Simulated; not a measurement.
Relaxed bulk InP:

```xyz
2
Lattice="0.0000 2.9800 2.9800 2.9800 0.0000 2.9800 2.9800 2.9800 0.0000" Properties=species:S:1:pos:R:3 pbc="T T T"
In    0.0000    0.0000    0.0000
P     4.4701    4.4701    4.4701
```

Miller indices refer to the conventional cell of F-43m (No. 216), a = 5.960 Å, b = 5.960 Å, c = 5.960 Å, α = 90.00°, β = 90.00°, γ = 90.00°. The bulk's gap is 0.44 eV.

The (100) slab of 7 planes, 8.9 Å thick with 15 Å of vacuum as cut; outer planes In (top) and In (bottom).

Theory: DFT PBE, scalar-relativistic, plane waves, PAW. Cutoff 420 eV; k points 8×8×1 on the computed 7-atom cell (Γ-centred); Gaussian smearing, width 0.05 eV; no spin polarisation. The cell repeats along c with a dipole correction in the vacuum.

The slab isn't stoichiometric (In4P3), so its surface energy depends on the chemical potentials; it is given with the excess atoms taken from the element's standard state, a limit at which the compound may itself be unstable, so the figure can be too low. This cut of an insulator is polar or leaves open shells, so the slab is metallic here; real surfaces compensate by reconstruction or adsorbates.

With the atoms at the bulk's places:

```
Surface energy with the excess atoms taken from the elements : 1.08 J/m²
Gap of the slab on the mesh                                  : none (metal or semimetal)
Work function                                                : 4.56 eV
```

(1) What changes when all atoms relax within this surface cell and its symmetry?

Gaps are read on the k points sampled, so a band crossing between them can be missed.

## Answers

(1) The energy falls by 0.037 J/m² a face, and the largest move is 0.15 Å.

```yaml
Surface_energy_with_the_excess_atoms_taken_from_the_elements: 1.05 J/m²
Gap_of_the_slab_on_the_mesh: none (metal or semimetal)
Work_function: 4.55 eV
```

| plane (bottom to top) | atoms | spacing to next, bulk (Å) | relaxed (Å) | change (%) |
| --- | --- | --- | --- | --- |
| 1 | In | 1.490 | 1.630 | +9.4 |
| 2 | P | 1.490 | 1.492 | +0.2 |
| 3 | In | 1.490 | 1.494 | +0.3 |
| 4 | P | 1.490 | 1.494 | +0.3 |
| 5 | In | 1.490 | 1.492 | +0.2 |
| 6 | P | 1.490 | 1.630 | +9.4 |
| 7 | In |  |  |  |

Time and hardware: 5 of the runs behind this took 3.9 to 64 s of wall time each (median 22 s), on 1 to 2 threads of AMD EPYC 9R45 (Zen 5) or Arm Neoverse V2 (where recorded). Among them: PBE cell relaxation (2 atoms), 3.9 s on 2 threads; PBE single point (7 atoms), 22 s on one thread; PBE relaxation (7 atoms), 64 s on one thread. Launch command of the longest: `dft run input.yaml --threads 1 --pin off --max-ram 2560MiB --backend cpu --events-out ev --progress --plain --runs-dir out`. This isn't a like-for-like benchmark. Some hosts were shared, and the program was a development build.
